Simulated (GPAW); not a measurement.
A run of GPAW 26.7.0 is set up as follows.

The input run.py:

```python
from ase.dft.bandgap import bandgap
from ase.io import read, write
from ase.units import Bohr, GPa
from gpaw import GPAW, PW
from gpaw.elf import elf_from_dft_calculation

atoms = read('AgI.xyz')

calc = GPAW(mode=PW(600),
            xc='LDA',
            kpts={'size': (7, 7, 7), 'gamma': True},
            occupations={'name': 'methfessel-paxton', 'order': 0, 'width': 0.1},
            nbands=23,
            convergence={'density': 1e-05, 'energy': 1e-05},
            maxiter=150,
            txt='gpaw.txt')
atoms.calc = calc
energy = atoms.get_potential_energy()
forces = atoms.get_forces()
stress = atoms.get_stress()
calc.write('gs.gpw')
write('result.traj', atoms)
print(f'Energy: {energy:.6f} eV')
print('Forces (eV/A):')
print(forces.round(4))
print('Stress (GPa):', (stress / GPa).round(3))
print('Fermi level:', round(calc.get_fermi_level(), 4), 'eV')
print(f'Gap: {bandgap(calc)[0]:.4f} eV, direct: {bandgap(calc, direct=True)[0]:.4f} eV')

# fields on the real-space grid
write('density.cube', atoms, data=calc.get_pseudo_density() * Bohr**3)
write('potential.cube', atoms, data=calc.get_electrostatic_potential())
write('elf.cube', atoms, data=elf_from_dft_calculation(calc).data)
```

Contents of AgI.xyz:

```xyz
2
Lattice="0.0000000000 3.2365000000 3.2365000000 3.2365000000 0.0000000000 3.2365000000 3.2365000000 3.2365000000 0.0000000000" Properties=species:S:1:pos:R:3 pbc="T T T"
I      4.8547500000      4.8547500000      4.8547500000
Ag     0.0000000000      0.0000000000      0.0000000000
```

Potentials or basis: the program's PAW data sets (release 1.2.1) made for this functional, pw.

Command:

```bash
$ OMP_NUM_THREADS=1 python run.py
```

**Question.** Estimate the band gap on the k mesh.

**Answer.** 1.05 eV, direct.

**Question.** Estimate the pressure.

**Answer.** -1.8 GPa.

Caveat: spin-orbit coupling is left out, which moves the levels of the heavy elements. A hybrid or GW would open this gap; LDA tends to underestimate it.

Run time: the LDA single point behind this (2 atoms in its input) took 19 s of wall time on one thread of Arm Neoverse V1. The host was shared with other jobs, which can slow a run.
